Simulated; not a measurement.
## Band structure of YbSi2

```yaml
crystal:
  lattice:
    - [3.76190, 0.00000, 0.00000]
    - [-1.88095, 3.25790, 0.00000]
    - [0.00000, 0.00000, 4.09200]
  atoms:
    - { symbol: Yb, position: [0.00000, 0.00000, 0.00000] }
    - { symbol: Si, position: [0.33333, 0.66667, 0.50000] }
    - { symbol: Si, position: [0.66667, 0.33333, 0.50000] }
```

Atom numbers follow the list: Yb1, Si2, Si3.

The cell comes from COD entry 1541295, which wasn't checked; take it as a given geometry.

Where the f shell is localised, expect the real compound to differ from this run without U.

Spin–orbit coupling is left out, though it moves levels of the heavy atoms by tenths of an eV or more.

All numbers below come from an electronic-structure code, DFT, PBE, all-electron LAPW, scalar-relativistic.

Settings: a Γ-centred 13×13×10 k mesh, Fermi–Dirac smearing of 0.03 eV, basis error target 1 meV/atom, no spin polarisation.

Points in fractions of the reciprocal vectors of this cell: Γ (0, 0, 0), M (0.5, 0, 0), K (0.333, 0.333, 0), A (0, 0, 0.5), L (0.5, 0, 0.5), H (0.333, 0.333, 0.5). The path joins them by straight lines in the order Γ–M–K–Γ–A–L–H–A–L; legs that retrace an earlier one aren't tabulated. Energies are in eV from the Fermi level.

(1) Metal or insulator at this level of theory?

(2) Tabulate bands 27 to 32, counted from the lowest band of the run, along the path.

Results:

(1) No gap opens: metallic or semimetallic.

(2) 
| k (1/Å) | point | band 27 | band 28 | band 29 | band 30 | band 31 | band 32 |
| --- | --- | --- | --- | --- | --- | --- | --- |
| 0.00 | Γ | -0.80 | -0.60 | -0.57 | 1.06 | 1.61 | 1.61 |
| 0.24 |  | -0.76 | -0.61 | -0.57 | 0.88 | 2.00 | 2.23 |
| 0.48 |  | -0.66 | -0.65 | -0.57 | 0.67 | 2.31 | 2.97 |
| 0.72 |  | -0.69 | -0.62 | -0.57 | 1.28 | 1.76 | 2.45 |
| 0.96 | M | -0.71 | -0.61 | -0.57 | 0.93 | 2.27 | 2.67 |
| 1.10 |  | -0.71 | -0.61 | -0.53 | 0.46 | 2.84 | 2.86 |
| 1.24 |  | -0.70 | -0.61 | -0.16 | -0.15 | 2.65 | 3.20 |
| 1.38 |  | -0.68 | -0.60 | -0.50 | 0.87 | 2.18 | 3.04 |
| 1.52 | K | -0.63 | -0.63 | -0.60 | 1.80 | 1.80 | 2.53 |
| 1.80 |  | -0.69 | -0.61 | -0.20 | 0.63 | 1.39 | 3.14 |
| 2.08 |  | -0.66 | -0.65 | -0.41 | 1.27 | 1.36 | 1.66 |
| 2.36 |  | -0.74 | -0.62 | -0.57 | 1.11 | 1.40 | 2.91 |
| 2.63 | Γ | -0.80 | -0.60 | -0.57 | 1.06 | 1.61 | 1.61 |
| 2.83 |  | -0.78 | -0.57 | -0.28 | 1.12 | 1.12 | 1.12 |
| 3.02 |  | -0.71 | -0.57 | 0.37 | 0.37 | 1.00 | 1.31 |
| 3.21 |  | -0.60 | -0.57 | -0.19 | -0.19 | 1.57 | 2.10 |
| 3.40 | A | -0.53 | -0.53 | -0.44 | -0.44 | 1.72 | 1.74 |
| 3.64 |  | -0.72 | -0.59 | 0.04 | 0.62 | 0.73 | 2.03 |
| 3.88 |  | -0.73 | -0.63 | -0.36 | 0.18 | 2.44 | 2.83 |
| 4.13 |  | -0.73 | -0.66 | -0.58 | 0.24 | 3.80 | 3.98 |
| 4.37 | L | -0.72 | -0.67 | -0.60 | 0.27 | 3.43 | 4.90 |
| 4.51 |  | -0.72 | -0.68 | -0.60 | 0.59 | 3.02 | 4.97 |
| 4.64 |  | -0.73 | -0.69 | -0.60 | 1.54 | 2.19 | 5.17 |
| 4.78 |  | -0.74 | -0.72 | -0.60 | 1.46 | 2.92 | 5.01 |
| 4.92 | H | -0.76 | -0.74 | -0.60 | 1.16 | 4.44 | 4.44 |
| 5.20 |  | -0.73 | -0.69 | -0.59 | 2.11 | 2.70 | 3.15 |
| 5.48 |  | -0.73 | -0.65 | -0.47 | 1.35 | 1.79 | 2.86 |
| 5.76 |  | -0.72 | -0.60 | 0.39 | 0.52 | 0.53 | 2.11 |
| 6.04 | A | -0.53 | -0.53 | -0.44 | -0.44 | 1.72 | 1.74 |

The run behind this (3 atoms in its input) took 62 s on one thread (processor not recorded). The program was a development build.
